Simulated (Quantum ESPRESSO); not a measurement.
Crystal: BeCo.

```xyz
2
Lattice="2.6060 0.0000 0.0000 0.0000 2.6060 0.0000 0.0000 0.0000 2.6060" Properties=species:S:1:pos:R:3 pbc="T T T"
Co    1.3030    1.3030    1.3030
Be    0.0000    0.0000    0.0000
```

```yaml
Program: Quantum ESPRESSO 7.5
Task: single point
Functional: PBE
Potentials_or_basis: SSSP 1.3 efficiency PBE
Cutoff: 748 eV
Density_cutoff: 5987 eV
k_mesh: 10 × 10 × 10
Occupations: fermi-dirac, width 0.05 eV
Spin: collinear spin, ferromagnetic start
Starting_moments: "[2.0, 0.0] μB"
```

On this cell: pressure -2.7 GPa; largest force zero by symmetry; net moment 0.46 μB per cell; site moments Co +0.49; Be -0.02 μB; band gap on the k mesh none (metal or under the smearing width).

The same run follows on a disturbed copy (atoms moved at random, drawn with an rms of 0.05 Å):

```xyz
2
Lattice="2.6060 0.0000 0.0000 0.0000 2.6060 0.0000 0.0000 0.0000 2.6060" Properties=species:S:1:pos:R:3 pbc="T T T"
Co    1.2954    1.3129    1.3238
Be   -0.0253   -0.0010   -0.0291
```

Problem. What changes?

Solution. The energy (extrapolated to zero smearing) moves by +5.5 meV/atom; pressure -2.5 GPa; largest force 0.407 eV/Å; net moment 0.46 μB per cell; site moments Co +0.49; Be -0.02 μB; band gap on the k mesh none (metal or under the smearing width).

Forces in eV/Å, atoms in the order of the input:
```
Co  -0.134 -0.082 -0.376
Be   0.134  0.082  0.376
```

Stress tensor (GPa, compression positive):
```
-2.41  0.03  0.14
 0.03 -2.39  0.09
 0.14  0.09 -2.62
```

Of two timed runs behind this (PBE single point; inputs of 2 atoms), the shorter took 40 s of wall time and the longer 4.6 min, on one thread of Arm Neoverse V1. Launch command of the longer: `OMP_NUM_THREADS=1 pw.x -in pw.in > pw.out`. The hosts were shared, so the times are rough.
